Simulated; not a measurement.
Crystal: Sb.

```
CELL_PARAMETERS angstrom
0.00000 2.37124 2.37124
2.37124 0.00000 2.37124
2.37124 2.37124 0.00000
ATOMIC_POSITIONS crystal
Sb 0.00000 0.00000 0.00000
```

This isn't the form of Sb at room conditions, which is rhombohedral.

Program: an electronic-structure code. Alike in all runs: task band structure; potentials or basis all-electron LAPW, scalar-relativistic; no spin polarisation; cell as given; cutoff (eV) 156; smearing fermi-dirac 0.05 eV; basis error allowed 0.001 eV/atom.

Problem. Order these runs on this cell by their pressure, lowest first.
A. level r2SCAN; k mesh 10 × 10 × 10
B. level LDA; k mesh 10 × 10 × 10
C. level PBEsol; k mesh 8 × 8 × 8

Solution. B (-2.3 GPa), C (-0.6 GPa), A (1.1 GPa).

Caveats: the k mesh is thin for a metal, which can move the energy by tens of meV per atom (some runs).

Not every run made on this cell is shown here.

Time and hardware: 3 timed runs behind this took 3.8 to 5.2 s of wall time each, on one thread of AMD EPYC 7R13 (Zen 3) or Arm Neoverse V1. The hosts were shared, and the program was a development build.
